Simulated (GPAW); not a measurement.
TaRu, 2 atoms in the cell. Symmetry: P4/mmm, No. 123, tetragonal system. Conventional cell: a = 3.053 Å, b = 3.053 Å, c = 3.389 Å, α = 90.00°, β = 90.00°, γ = 90.00°. Ta (site symmetry 4/mmm) has 8 Ru at 2.74 Å and 4 Ta at 3.05 Å as nearest neighbours. Around Ru (site symmetry 4/mmm) lie 8 Ta at 2.74 Å and 4 Ru at 3.05 Å. 

| Item | Value |
| --- | --- |
| Program | GPAW 26.7.0 |
| Task | single point |
| Functional | PBE |
| Potentials or basis | GPAW PAW data sets (gpaw-data 1.2.1) |
| Cutoff | 600 eV |
| Basis | pw |
| k mesh | 9 × 9 × 8 |
| Occupations | fermi-dirac, width 0.05 eV |
| Spin | no spin polarisation |
| Maxiter | 150 |

Potentials or basis: GPAW PAW data sets (gpaw-data 1.2.1), pw.

Launch:

```sh
$ OMP_NUM_THREADS=1 python run.py
```

Hardware: 1 thread of Intel(R) Xeon(R) Platinum 8488C (Sapphire Rapids) (shared host).

Problem. How long does it take, and how much memory?

Solution. It took 51 s on 1 thread of Intel(R) Xeon(R) Platinum 8488C (Sapphire Rapids), on a shared host, peak memory 0.19 GiB. Counts: scf iterations 10, plane waves 1067, bands 28, k points 75.
